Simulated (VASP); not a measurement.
# KH3O2: electric field gradients with PBE

Crystal: KH3O2.

```
K H O
1.0
     5.78099    0.00000    0.00000
     0.00000    5.69184    0.00000
    -2.66583    0.00000    7.41039
K H O
4 12 8
Cartesian
  2.9157 4.2979 3.1375
  1.5324 1.4520 0.5677
  0.1995 1.3940 4.2729
  1.5828 4.2399 6.8427
  5.0454 5.5522 1.8286
  -0.5973 2.7062 1.8766
  -1.9302 0.1397 5.5818
  3.7125 2.9856 5.5338
  0.9150 4.0448 1.1406
  3.5331 1.1989 2.5646
  2.2002 1.6471 6.2698
  -0.4179 4.4930 4.8458
  0.1017 4.0019 3.3979
  -1.2312 4.5359 7.1031
  3.0135 1.6900 4.0125
  4.3464 1.1560 0.3073
  1.3587 1.3880 6.7793
  4.8273 0.8058 1.7592
  3.4944 2.0401 5.4644
  -1.7121 4.8861 5.6512
  1.7565 4.3038 0.6311
  2.6916 1.4579 3.0741
  0.4236 4.2339 4.3363
  -0.3792 3.6517 1.9460
```

The cell comes from a database or a generator and needn't be the stable form of this composition.

```json
{
  "Program": "VASP 6.6.1",
  "Task": "electric field gradients",
  "Functional": "PBE",
  "Potentials or basis": "VASP PAW PBE potentials, release 64 (K_sv, H, O)",
  "Cutoff": "520 eV",
  "k mesh": "4 × 4 × 3",
  "Occupations": "fermi-dirac, width 0.02 eV",
  "Spin": "no spin polarisation",
  "Dipole correction": "no",
  "Further INCAR settings": "LREAL = Auto; ALGO = Normal; EDIFF = 1e-08; NBANDS = 66"
}
```

* Pressure: 2.9 GPa
* Largest force: 0.457 eV/Å
* Band gap on the k mesh: 4.66 eV, indirect (least direct gap 4.69 eV)

Forces on the atoms (eV/Å):
```
K   -0.013 -0.003  0.004
K    0.013 -0.003 -0.004
K    0.013  0.003 -0.004
K   -0.013  0.003  0.004
H    0.092 -0.380  0.030
H   -0.092 -0.380 -0.030
H   -0.092  0.380 -0.030
H    0.092  0.380  0.030
H   -0.296 -0.095  0.171
H    0.296 -0.095 -0.171
H    0.296  0.095 -0.171
H   -0.296  0.095  0.171
H   -0.118 -0.085 -0.324
H   -0.118  0.085 -0.324
H    0.118  0.085  0.324
H    0.118 -0.085  0.324
O   -0.428 -0.005 -0.161
O   -0.073  0.401 -0.017
O   -0.073 -0.401 -0.017
O    0.073 -0.401  0.017
O    0.428  0.005  0.161
O   -0.428  0.005 -0.161
O    0.428 -0.005  0.161
O    0.073  0.401  0.017
```

Stress tensor (GPa, compression positive):
```
 2.91  0.00 -0.04
 0.00  2.78  0.00
-0.04  0.00  3.00
```

Levels at points of the mesh, in eV from the valence-band top:
| k point | band 44 | band 45 | band 46 | band 47 | band 48 | band 49 | band 50 | band 51 | band 52 | band 53 |
| --- | --- | --- | --- | --- | --- | --- | --- | --- | --- | --- |
| (0.00, 0.00, 0.00) | -0.39 | -0.39 | -0.19 | -0.16 | -0.03 | 4.66 | 7.45 | 7.55 | 7.62 | 7.79 |
| (0.50, 0.00, 0.00) | -0.45 | -0.39 | -0.22 | -0.17 | 0.00 | 6.22 | 6.97 | 7.28 | 7.44 | 7.46 |
| (0.00, 0.50, 0.00) | -0.34 | -0.30 | -0.30 | -0.23 | -0.23 | 6.47 | 6.47 | 7.89 | 7.89 | 8.09 |
| (0.50, 0.50, 0.00) | -0.39 | -0.32 | -0.32 | -0.22 | -0.22 | 7.48 | 7.48 | 7.72 | 7.72 | 7.89 |

Electric field gradients, principal values (V/Å²):
```
atom      Vxx      Vyy      Vzz
 1 K    3.659    6.006   -9.664
 2 K    3.659    6.006   -9.664
 3 K    3.659    6.006   -9.664
 4 K    3.659    6.006   -9.664
 5 H  -19.806  -20.445   40.251
 6 H  -19.806  -20.445   40.251
 7 H  -19.806  -20.445   40.251
 8 H  -19.806  -20.445   40.251
 9 H   -9.841  -12.515   22.356
10 H   -9.841  -12.515   22.356
11 H   -9.841  -12.515   22.356
12 H   -9.841  -12.515   22.356
13 H   -9.631  -12.302   21.933
14 H   -9.631  -12.302   21.933
15 H   -9.631  -12.302   21.933
16 H   -9.631  -12.302   21.933
17 O    4.182   93.527  -97.710
18 O  -50.706  -64.591  115.297
19 O  -50.706  -64.591  115.297
20 O  -50.706  -64.591  115.297
21 O    4.182   93.527  -97.710
22 O    4.182   93.527  -97.710
23 O    4.182   93.527  -97.710
24 O  -50.706  -64.591  115.297
```

Wall time 9 min on 1 thread of Intel(R) Xeon(R) Platinum 8488C (Sapphire Rapids), on a shared host, peak memory 0.44 GiB.

Caveat: an odd mesh through Γ misses points on the zone boundary, where band edges often lie.
